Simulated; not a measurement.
**A run on SiO2 that went wrong**

Intended: SiO2, r2SCAN, plane waves and PAW. The input:

```yaml
crystal:
  lattice:
    - [-2.37405, 2.37405, 3.744]
    - [2.37405, -2.37405, 3.744]
    - [2.37405, 2.37405, -3.744]
  atoms:
    - { symbol: Si, position: [0.0, 0.0, 0.0] }
    - { symbol: Si, position: [0.75, 0.25, 0.5] }
    - { symbol: O, position: [0.99838, 0.625, 0.87338] }
    - { symbol: O, position: [0.375, 0.24838, 0.37338] }
    - { symbol: O, position: [0.75162, 0.125, 0.12662] }
    - { symbol: O, position: [0.875, 0.00162, 0.62662] }
basis:
  ecutwfc: 500
kpoints:
  mp_grid: { grid: [8, 8, 8] }
hamiltonian:
  xc: r2scan
  hubbard: { sites: [{ species: Fe, l: d, u_eff: 4.0 }] }
scf:
  occupations: { method: gaussian, width: 0.02 }
output:
  forces: true
  stress: true
  eigenvalues: true
```

Command:

```bash
dft run input.yaml --threads 1 --pin off --max-ram 2560MiB --backend cpu --events-out ev --progress --plain --runs-dir out
```

The program printed:

```text
Error: inconsistent input (hamiltonian.hubbard.sites[].species, crystal.atoms): hamiltonian.hubbard: Fe is not a species of this cell
```

Problem. Which fault does the input hold?
A. A Hubbard U on a species that isn't in the cell
B. Lattice vectors converted from bohr twice
C. Lattice vectors in bohr read as angstrom
D. Fixed occupations on a metal
E. A charge on a gapped cell under fixed occupations

Solution. A. The entry names no atom of the cell. The cure is the entry removed.

Fix:

```diff
 hamiltonian:
-  hubbard: { sites: [{ species: Fe, l: d, u_eff: 4.0 }] }
```

With the mended input the run converges and gives a pressure of -1.32 GPa, a largest force of 0.193 eV/Å, a gap on the mesh of 6.70 eV.

The mended run took 13 s on 1 thread of Intel(R) Xeon(R) 6975P-C (Granite Rapids), with other jobs on the host, peak memory 0.6 GiB.

This form isn't the usual stable structure of the compound.